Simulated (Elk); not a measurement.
# InP: a single-point run

Wanted: a converged single-point run for InP, and a check of what comes out.

The COD entry's cell or inner coordinates are ideal or old and differ from later refinements, so a difference from it is no clean test against experiment.

Computed with Elk 11.2.3 (patched build) (DFT, PBEsol, all-electron APW+lo, Dirac cores, scalar-relativistic bands; ground state, unless a step's input says otherwise).

### Step 1. The system as given

Symmetry: F-43m, No. 216, cubic system. Conventional cell: a = 5.861 Å, b = 5.861 Å, c = 5.861 Å, α = 90.00°, β = 90.00°, γ = 90.00°. In (site symmetry -43m) has 4 P at 2.54 Å as nearest neighbours. Around P (site symmetry -43m) lie 4 In at 2.54 Å.

Structure file:

```
In P
1.0
     0.00000    2.93050    2.93050
     2.93050    0.00000    2.93050
     2.93050    2.93050    0.00000
In P
1 1
Direct
  0.00000 0.00000 0.00000
  0.75000 0.75000 0.75000
```

### Step 2. The calculation

Input file elk.in:

```
tasks
  0

xctype
  22

rgkmax
  7.5

gmaxvr
  14.0

lmaxapw
  9

lmaxo
  7

lmaxi
  2

nrmtscf
  1.5

lradstp
  4

nempty
  5

epspot
  1e-06

epsengy
  0.0001

maxscl
  60

swidth
  0.001

sppath
  './'

avec
  0.00000000000 5.53784240822 5.53784240822
  5.53784240822 0.00000000000 5.53784240822
  5.53784240822 5.53784240822 0.00000000000

atoms
  2
  'In.in'
  1
  0.000000000000 0.000000000000 0.000000000000   0.000 0.000 0.000
  'P.in'
  1
  0.750000000000 0.750000000000 0.750000000000   0.000 0.000 0.000

ngrid
  8 8 8
```

Command:

```bash
$ OMP_NUM_THREADS=1 elk
```

What happens when this is run?

The program refused the input before any cycle. Its message: «Error(readinput): invalid block name : ngrid  »

The parser met a name that isn't among its keywords: a slip in spelling.

The usual advice: spell the key as the program lists it.
